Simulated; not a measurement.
**HgF (I4/mmm): zero-pressure volume and bulk modulus with PBE + D3(BJ)**

The task here is to estimate one member of a computed series from the others.

Computed with an electronic-structure code (DFT PBE + D3(BJ), scalar-relativistic, plane waves, PAW, unless a step's input says otherwise).

1 further run of the same task is left out (set aside as unsound or not needed). Runs told in other sessions of the task aren't counted.

### Starting point

It takes space group I4/mmm (No. 139, tetragonal). The conventional cell has a = 3.647 Å, b = 3.647 Å, c = 10.979 Å, α = 90.00°, β = 90.00°, γ = 90.00°. Around Hg (site symmetry 4mm) lie 1 F at 2.17 Å. F (site symmetry 4mm) has 1 Hg at 2.17 Å in its first shell of neighbours.

As a file:

```cif
data_structure
_symmetry_space_group_name_H-M 'I4/mmm'
_symmetry_Int_Tables_number 139
_cell_length_a 3.6469
_cell_length_b 3.6469
_cell_length_c 10.9785
_cell_angle_alpha 90.000
_cell_angle_beta 90.000
_cell_angle_gamma 90.000
_cell_volume 146.01
loop_
_atom_site_label
_atom_site_type_symbol
_atom_site_symmetry_multiplicity
_atom_site_Wyckoff_symbol
_atom_site_fract_x
_atom_site_fract_y
_atom_site_fract_z
_atom_site_occupancy
Hg1 Hg 4 e 0.00000 0.00000 0.11565 1
F1 F 4 e 0.00000 0.00000 0.31328 1
```

An earlier run on this cell at PBE gave 3.75 GPa at 18.252 Å³/atom (10×10×10 mesh), gap on the mesh 1.44 eV. The cell is compressed at this level.

The first run:

Input file input.yaml:

```yaml
crystal:
  lattice:
    - [-1.8234421233, 1.8234421233, 5.4892700436]
    - [1.8234421233, -1.8234421233, 5.4892700436]
    - [1.8234421233, 1.8234421233, -5.4892700436]
  atoms:
    - { symbol: Hg, position: [0.1156499513, 0.1156499513, 0.0] }
    - { symbol: Hg, position: [0.8843500487, 0.8843500487, 0.0] }
    - { symbol: F, position: [0.3132751733, 0.3132751733, 0.0] }
    - { symbol: F, position: [0.6867248267, 0.6867248267, 0.0] }
basis:
  ecutwfc: 420
  ecutrho_ratio: 4
kpoints:
  mp_grid: { grid: [10, 10, 10] }
hamiltonian:
  xc: pbe
  dispersion: d3bj
scf:
  occupations: { method: gaussian, width: 0.05 }
output:
  forces: true
  stress: true
  eigenvalues: true
relax:
  f_tol: 0.02
  max_steps: 40
  cell: { stress_tol: 0.2, fix: [volume] }
```

Launch:

```sh
$ dft run input.yaml --threads 4 --pin off --max-ram 8192MiB --backend cpu --events-out ev --progress --plain --runs-dir out
```

Steps of the session up to this table: At the given cell; Stepping to 18.475 Å³/atom; Stepping to 19.093 Å³/atom; Stepping to 19.185 Å³/atom; Stepping to 19.254 Å³/atom; Volume × 0.98 of the new zero; Volume × 1.02 of the new zero; Volume × 0.96 of the new zero; Volume × 1.04 of the new zero.

One of the session's tables, all rows but one given; the rest of the session is left out.

It belongs to the step «Energy and pressure against volume». 

```
volume (Å³/atom)  energy (meV/atom)  pressure (GPa)
          18.484               2.93            1.32
          18.869               0.67            0.60
          19.254               0.00           -0.03
          19.639                  ?               ?
          20.024               2.54           -1.01
```

Q: Estimate the row for volume (Å³/atom) = 19.639 from the others.

Worked estimate for «energy (meV/atom)». A straight line through the neighbours (19.254, 0.00) and (20.024, 2.54) gives 0.00 + (2.54 − 0.00) × (19.639 − 19.254) / (20.024 − 19.254) = 1.27; a parabola fitted to 3 rows on both sides gives 0.62.

The run gave: energy (meV/atom): 0.69; pressure (GPa): -0.57. In «energy (meV/atom)» the line misses by +0.58 and the parabola by -0.07.

Time and hardware: 10 of the runs behind this (inputs of 4 atoms) took 5.4 to 16 s of wall time each (median 13 s), on 4 threads of Arm Neoverse V2. Among them: PBE fixed-volume relaxation, 16 s. The hosts were shared with other jobs. The program was a development build.
